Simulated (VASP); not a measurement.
# Ni (Fm-3m) in VASP: relaxation of shape and atoms at fixed volume with PBE

Aim: the relaxation of shape and atoms at fixed volume of Ni with PBE.

All numbers are computed with VASP 6.6.1; they aren't measurements. Logs are shortened: lines on timing, memory, paths and dates and some standing lists are left out, and cuts for length are marked.

## 1. The crystal as given

It takes space group Fm-3m (No. 225, cubic). Conventional cell: a = 3.475 Å, b = 3.475 Å, c = 3.475 Å, α = 90.00°, β = 90.00°, γ = 90.00°. Ni (site symmetry m-3m) is surrounded by 12 Ni at 2.46 Å.

## 2. Relaxation of shape and atoms at fixed volume, PBE, collinear spin, ferromagnetic start

INCAR reads:

```
SYSTEM = Ni
PREC = Medium ; ENCUT = 600
EDIFF = 1E-6 ; ISMEAR = -1
SIGMA = 0.05 ; LREAL = .False.
LASPH = .True. ; NELM = 150
ALGO = Fast ; ISIF = 4
LWAVE = .False. ; LCHARG = .False.
ISPIN = 2 ; MAGMOM = 1
LORBIT = 11 ; LMAXMIX = 4
GGA = PE ; IBRION = 2
NSW = 40 ; EDIFFG = -0.005
NELECT = 10.5
```

KPOINTS reads:

```
Automatic mesh
0
Gamma
  10 10 10
  0 0 0
```

POSCAR reads:

```
Ni
1.0
    0.0000000000      1.7375729330      1.7375729330
    1.7375729330      0.0000000000      1.7375729330
    1.7375729330      1.7375729330      0.0000000000
Ni
1
Direct
    0.0000000000      0.0000000000      0.0000000000
```

Potentials or basis: VASP PAW PBE potentials, release 64 (Ni).

The run is started by

```sh
cat potpaw_PBE.64/Ni/POTCAR > POTCAR
mpirun -np 1 vasp_std > vasp.out
```

OUTCAR:

```text
SYSTEM = Ni
   PREC = Medium
   ENCUT = 600
   EDIFF = 1E-6
   ISMEAR = -1
   LREAL = .False.
   LASPH = .True.
   NELM = 150
   ISIF = 4
   ISPIN = 2
   LORBIT = 11
   GGA = PE
   IBRION = 2
   NSW = 40
   EDIFFG = -0.005
   NELECT = 10.5

 ion  position               nearest neighbor table
   1  0.000  0.000  0.000-

  LATTYP: Found a face centered cubic cell.
 ALAT       =     3.4751458660

  Lattice vectors:

 A1 = (   0.0000000000,   1.7375729330,   1.7375729330)
 A2 = (   1.7375729330,   0.0000000000,   1.7375729330)
 A3 = (   1.7375729330,   1.7375729330,   0.0000000000)

Analysis of symmetry for initial positions (statically):
=====================================================================
 Subroutine PRICEL returns:
 Original cell was already a primitive cell.

 Routine SETGRP: Setting up the symmetry group for a
 face centered cubic supercell.

 Subroutine GETGRP returns: Found 48 space group operations
 (whereof 48 operations were pure point group operations)
 out of a pool of 48 trial point group operations.

The static configuration has the point symmetry O_h .

Analysis of symmetry for dynamics (positions and initial velocities):
=====================================================================
 Subroutine PRICEL returns:
 Original cell was already a primitive cell.

 Routine SETGRP: Setting up the symmetry group for a
 face centered cubic supercell.

 Subroutine GETGRP returns: Found 48 space group operations
 (whereof 48 operations were pure point group operations)
 out of a pool of 48 trial point group operations.

The dynamic configuration has the point symmetry O_h .

Analysis of structural, dynamic, and magnetic symmetry:
=====================================================================
 Subroutine PRICEL returns:
 Original cell was already a primitive cell.

 Routine SETGRP: Setting up the symmetry group for a
 face centered cubic supercell.

 Subroutine GETGRP returns: Found 48 space group operations
 (whereof 48 operations were pure point group operations)
 out of a pool of 48 trial point group operations.

The overall configuration has the point symmetry O_h .

 Subroutine INISYM returns: Found 48 space group operations
 (whereof 48 operations are pure point group operations),
 and found     1 'primitive' translations

----------------------------------------------------------------------------------------

                                     Primitive cell

  volume of cell :      10.4920

  direct lattice vectors                    reciprocal lattice vectors
     0.000000000  1.737572933  1.737572933    -0.287757705  0.287757705  0.287757705
     1.737572933  0.000000000  1.737572933     0.287757705 -0.287757705  0.287757705
     1.737572933  1.737572933  0.000000000     0.287757705  0.287757705 -0.287757705

  length of vectors
     2.457299207  2.457299207  2.457299207     0.498410966  0.498410966  0.498410966

  position of ions in fractional coordinates (direct lattice)
     0.000000000  0.000000000  0.000000000

  ion indices of the primitive-cell ions
   primitive index   ion index
                 1           1

----------------------------------------------------------------------------------------

 KPOINTS: Automatic mesh

Automatic generation of k-mesh.
 Grid dimensions read from file:
 generate k-points for:   10   10   10

 Generating k-lattice:

  Cartesian coordinates                     Fractional coordinates (reciprocal lattice)
    -0.028775771  0.028775771  0.028775771     0.100000000  0.000000000  0.000000000
     0.028775771 -0.028775771  0.028775771     0.000000000  0.100000000  0.000000000
     0.028775771  0.028775771 -0.028775771     0.000000000  0.000000000  0.100000000

  Length of vectors
     0.049841097  0.049841097  0.049841097

  Shift w.r.t. Gamma in fractional coordinates (k-lattice)
     0.000000000  0.000000000  0.000000000

 Subroutine IBZKPT returns following result:
 ===========================================

 Found     47 irreducible k-points:

 Following reciprocal coordinates:
            Coordinates               Weight
  0.000000  0.000000  0.000000      1.000000
  0.100000  0.000000  0.000000      8.000000
  0.200000  0.000000  0.000000      8.000000
  0.300000  0.000000  0.000000      8.000000
  0.400000  0.000000  0.000000      8.000000
  0.500000  0.000000  0.000000      4.000000
[... 16 lines left out ...]
  0.300000  0.300000  0.000000      6.000000
  0.400000  0.300000  0.000000     24.000000
 [... further k-points ...]
   k-points           NKPTS =     47   k-points in BZ     NKDIM =     47   number of bands    NBANDS=     10
   number of dos      NEDOS =    301   number of ions     NIONS =      1
   total plane-waves  NPLWV =   4096
   dimension x,y,z NGX =    16 NGY =   16 NGZ =   16
   dimension x,y,z NGXF=    18 NGYF=   18 NGZF=   18
   ions per type =               1
   NGX,Y,Z   is equivalent  to a cutoff of  10.82, 10.82, 10.82 a.u.
   NGXF,Y,Z  is equivalent  to a cutoff of  12.18, 12.18, 12.18 a.u.
 SYSTEM =  Ni
   PREC   = medium    normal or accurate (medium, high low for compatibility)
   ISTART =      0    job   : 0-new  1-cont  2-samecut
   ICHARG =      2    charge: 1-file 2-atom 10-const
   ISPIN  =      2    spin polarized calculation?
   LNONCOLLINEAR =      F non collinear calculations
   LSORBIT =      F    spin-orbit coupling
   LASPH  =      T    aspherical Exc in radial PAW
   ENCUT  =  600.0 eV  44.10 Ry    6.64 a.u.   4.91  4.91  4.91*2*pi/ulx,y,z
   NELM   =    150;   NELMIN=  2; NELMDL= -5     # of ELM steps
   EDIFF  = 0.1E-05   stopping-criterion for ELM
   LREAL  =      F    real-space projection
   EDIFFG = -.5E-02   stopping-criterion for IOM
   NSW    =     40    number of steps for IOM
   IBRION =      2    ionic relax: 0-MD 1-quasi-New 2-CG
   NFREE  =      1    steps in history (QN), initial steepest desc. (CG)
   ISIF   =      4    stress and relaxation
   ISYM   =      2    0-nonsym 1-usesym 2-fastsym
   POTIM  = 0.5000    time-step for ionic-motion
   TEBEG  =    0.0;   TEEND  =   0.0 temperature during run
   PSTRESS=    0.0 pullay stress
   NELECT =      10.5000    total number of electrons
   NUPDOWN=      -1.0000    fix difference up-down
   EMIN   =  10.00;   EMAX   =-10.00  energy-range for DOS
   EFERMI =   0.00;   METHOD = LEGACY
   ISMEAR =    -1;   SIGMA  =   0.05  broadening in eV -4-tet -1-fermi 0-gaus
   EFERMI_NEDOS =   21; number of points for ismear=-14 and -15
   IALGO  =     68    algorithm
   IMIX   =      4    mixing-type and parameters
     AMIX     =   0.40;   BMIX     =  1.00
     AMIX_MAG =   1.60;   BMIX_MAG =  1.00
  volume/ion in A,a.u.               =      10.49        70.80
  Fermi-wavevector in a.u.,A,eV,Ry     =   1.637514  3.094452 36.483348  2.681450
  Thomas-Fermi vector in A             =   2.728641
   LORBIT       =     11    0 simple, 1 ext, 2 COOP (PROOUT), +10 PAW based schemes
   GGA     = PE    functional components
   LHFCALC =     F    Hartree Fock is set to
   AEXX    =    0.0000 exact exchange contribution
   IVDW    =     0    specifies the selected vdW correction
   LEPSILON=     F    determine dielectric tensor
   LRPA    =     F    only Hartree local field effects (RPA)
 conjugate gradient relaxation of ions
 spin polarized calculation
 RMM-DIIS sequential band-by-band and
  energy-cutoff  :      600.00
  volume of cell :       10.49
 maximum number of plane-waves:       360
   NGX =  9   NGY =  9   NGZ =  9

 number of electron      10.4999751 magnetization       0.2196223

 Free energy of the ion-electron system (eV)
  ---------------------------------------------------
  ext. energy  EPLUGINS =         0.00000000
  ---------------------------------------------------
  free energy    TOTEN  =        -0.31162019 eV

  energy without entropy =       -0.29812241  energy(sigma->0) =       -0.30487130

 E-fermi :  10.7184     XC(G=0): -13.8595

 val. band max:       10.7124668165   @ k =  -0.4000   0.4000   0.1000
 cond. band min:      10.7636992428   @ k =   0.5000   0.4000   0.0000
 fundamental gap:      0.0512324263
 Fermi energy:        10.7183735875

 spin component 1

 k-point     1 :       0.0000    0.0000    0.0000
  band No.  band energies     occupation
      1       0.2027      1.00000
      2       8.2570      1.00000
      3       8.2571      1.00000
      4       8.2571      1.00000
      5       9.5370      1.00000
      6       9.5371      1.00000
      7      33.3293      0.00000
      8      37.6287      0.00000
      9      37.6289      0.00000
     10      37.6293      0.00000

 k-point     2 :       0.1000    0.0000    0.0000
  band No.  band energies     occupation
      1       0.6036      1.00000
      2       8.1295      1.00000
      3       8.3504      1.00000
      4       8.3504      1.00000
      5       9.4969      1.00000
      6       9.4969      1.00000
      7      31.9393      0.00000
      8      34.8144      0.00000
      9      37.0206      0.00000
     10      37.0225      0.00000

 k-point     3 :       0.2000    0.0000    0.0000
  band No.  band energies     occupation
      1       1.7479      1.00000
      2       7.8461      1.00000
      3       8.4923      1.00000
      4       8.4923      1.00000
      5       9.5129      1.00000
      6       9.5129      1.00000
      7      27.1206      0.00000
      8      33.9183      0.00000
      9      36.1264      0.00000
     10      36.1266      0.00000
[... 248 lines left out ...]
 k-point    23 :       0.3000    0.3000    0.0000
  band No.  band energies     occupation
      1       4.1959      1.00000
      2       6.8181      1.00000
      3       8.7267      1.00000
      4       9.5765      1.00000
      5       9.5765      1.00000
      6      10.0673      1.00000
      7      27.5411      0.00000
      8      27.8773      0.00000
      9      27.8774      0.00000
     10      30.7080      0.00000

 k-point    24 :       0.4000    0.3000    0.0000
  band No.  band energies     occupation
      1       5.0928      1.00000
      2       6.6030      1.00000
      3       8.6851      1.00000
      4       9.6840      1.00000
      5      10.3185      0.99966
      6      10.6011      0.91252
      7      24.0469      0.00000
      8      25.2277      0.00000
      9      26.9400      0.00000
     10      31.5080      0.00000

 [... further k-points ...]

 spin component 2

 k-point     1 :       0.0000    0.0000    0.0000
  band No.  band energies     occupation
      1       0.2089      1.00000
      2       8.5026      1.00000
      3       8.5026      1.00000
      4       8.5026      1.00000
      5       9.7361      1.00000
      6       9.7361      1.00000
      7      33.3013      0.00000
      8      37.6363      0.00000
      9      37.6365      0.00000
     10      37.6365      0.00000

 k-point     2 :       0.1000    0.0000    0.0000
  band No.  band energies     occupation
      1       0.6100      1.00000
      2       8.3700      1.00000
      3       8.5967      1.00000
      4       8.5968      1.00000
      5       9.6955      1.00000
      6       9.6955      1.00000
      7      31.9553      0.00000
      8      34.8076      0.00000
      9      37.0456      0.00000
     10      37.0482      0.00000

 k-point     3 :       0.2000    0.0000    0.0000
  band No.  band energies     occupation
      1       1.7565      1.00000
      2       8.0709      1.00000
      3       8.7310      1.00000
      4       8.7310      1.00000
      5       9.7207      1.00000
      6       9.7207      1.00000
      7      27.1759      0.00000
      8      33.9008      0.00000
      9      36.1693      0.00000
     10      36.1701      0.00000
[... 248 lines left out ...]
 k-point    23 :       0.3000    0.3000    0.0000
  band No.  band energies     occupation
      1       4.2260      1.00000
      2       7.0298      1.00000
      3       8.8701      1.00000
      4       9.8396      1.00000
      5       9.8396      1.00000
      6      10.2722      0.99987
      7      27.5801      0.00000
      8      27.9162      0.00000
      9      27.9163      0.00000
     10      30.7696      0.00000

 k-point    24 :       0.4000    0.3000    0.0000
  band No.  band energies     occupation
      1       5.1561      1.00000
      2       6.8070      1.00000
      3       8.8407      1.00000
      4       9.9211      1.00000
      5      10.5558      0.96272
      6      10.8152      0.12595
      7      24.0999      0.00000
      8      25.2829      0.00000
      9      26.9740      0.00000
     10      31.5653      0.00000

 [... further k-points ...]

------------------------ aborting loop because EDIFF is reached ----------------------------------------

  FORCE on cell =-STRESS in cart. coord.  units (eV):
  Direction    XX          YY          ZZ          XY          YZ          ZX
  --------------------------------------------------------------------------------------
  -------------------------------------------------------------------------------------
  Total        8.1186194      8.1186194      8.1186194      0.0000000      0.0000000     -0.0000000
  in kB     1239.7486470   1239.7486470   1239.7486470      0.0000000      0.0000000     -0.0000000
  external PRESSURE =    1239.7486470 kB  Pullay stress =       0.0000000 kB

 VOLUME and BASIS-vectors are now :
 -----------------------------------------------------------------------------
  energy-cutoff  :      600.00
  volume of cell :       10.49
      direct lattice vectors                 reciprocal lattice vectors
     0.000000000  1.737572933  1.737572933    -0.287757705  0.287757705  0.287757705
     1.737572933  0.000000000  1.737572933     0.287757705 -0.287757705  0.287757705
     1.737572933  1.737572933  0.000000000     0.287757705  0.287757705 -0.287757705

 POSITION                                       TOTAL-FORCE (eV/Angst)
 -----------------------------------------------------------------------------------
      0.00000      0.00000      0.00000         0.000000      0.000000      0.000000
 -----------------------------------------------------------------------------------
    total drift:                               -0.000000     -0.000000     -0.000000

  FREE ENERGIE OF THE ION-ELECTRON SYSTEM (eV)
  ---------------------------------------------------
  free  energy   TOTEN  =        -0.3116201898 eV

  energy  without entropy=       -0.2981224147  energy(sigma->0) =       -0.30487130

 reached required accuracy - stopping structural energy minimisation

 total charge

# of ion       s       p       d       tot
------------------------------------------
    1        0.552   0.644   8.640   9.836

 magnetization (x)

# of ion       s       p       d       tot
------------------------------------------
    1        0.001  -0.003   0.223   0.220
```

It took 3.2 s on 1 thread of Intel Xeon 6975P-C (Granite Rapids), shared host; peak memory 0.11 GiB.

The run converged, but some of its settings lie outside the range that counts as converged (typed here: PREC = Medium; ISIF = 4; NELECT = 10.5), so its numbers aren't taken as properties of the crystal.

What came out:

* Free energy: -0.3116 eV
* Band gap on the k mesh: none (metal or under the smearing width)
* Net moment: 0.22 μB per cell
* Site moments: Ni +0.22 μB
* Valence electrons inside the program's atomic spheres: Ni 9.84

Caveat: the cell is charged against a uniform background, so pressure and absolute levels hang on convention; the relaxation stopped at its first step, so nothing moved; the pressure on the cell as given is tens of GPa.

## 3. The reference run

An earlier run on the cell as given: functional PBEsol; potentials or basis VASP PAW PBE potentials, release 64 (Ni); cutoff 520 eV; k mesh 13 × 13 × 13; occupations fermi-dirac, width 0.05 eV; collinear spin, ferromagnetic start; starting moments [1.0] μB.

- Pressure: -2.4 GPa
- Band gap on the k mesh: none (metal or under the smearing width)
- Net moment: 0.62 μB per cell
- Site moments: Ni +0.63 μB
- Valence electrons inside the program's atomic spheres: Ni 9.38
